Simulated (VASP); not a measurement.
Te2Pd:

```
Te Pd
1.0
     4.03650    0.00000    0.00000
    -2.01825    3.49571    0.00000
     0.00000    0.00000    5.12620
Te Pd
2 1
Direct
  0.33333 0.66667 0.25000
  0.66667 0.33333 0.75000
  0.00000 0.00000 0.00000
```

Program: VASP 6.6.1. Alike in all runs: task single point; level PBEsol+D3(BJ); potentials or basis VASP PAW PBE potentials, release 64 (Te, Pd); no spin polarisation; cell as given; smearing gaussian 0.1 eV. Hardware: 1 thread of Intel(R) Xeon(R) Platinum 8488C (Sapphire Rapids), with other jobs on the host.

Order these runs on this cell by their wall time, lowest first.
A. k mesh 15 × 15 × 12; cutoff (eV) 520; mesh quality not flagged
B. k mesh 9 × 9 × 6; cutoff (eV) 400; mesh quality not flagged
C. k mesh 3 × 3 × 2; cutoff (eV) 520; mesh quality coarse
D. k mesh 9 × 9 × 6; cutoff (eV) 700; mesh quality not flagged

C (9 s), B (31 s), D (64 s), A (200 s).

Caveats: some runs use coarse meshes.
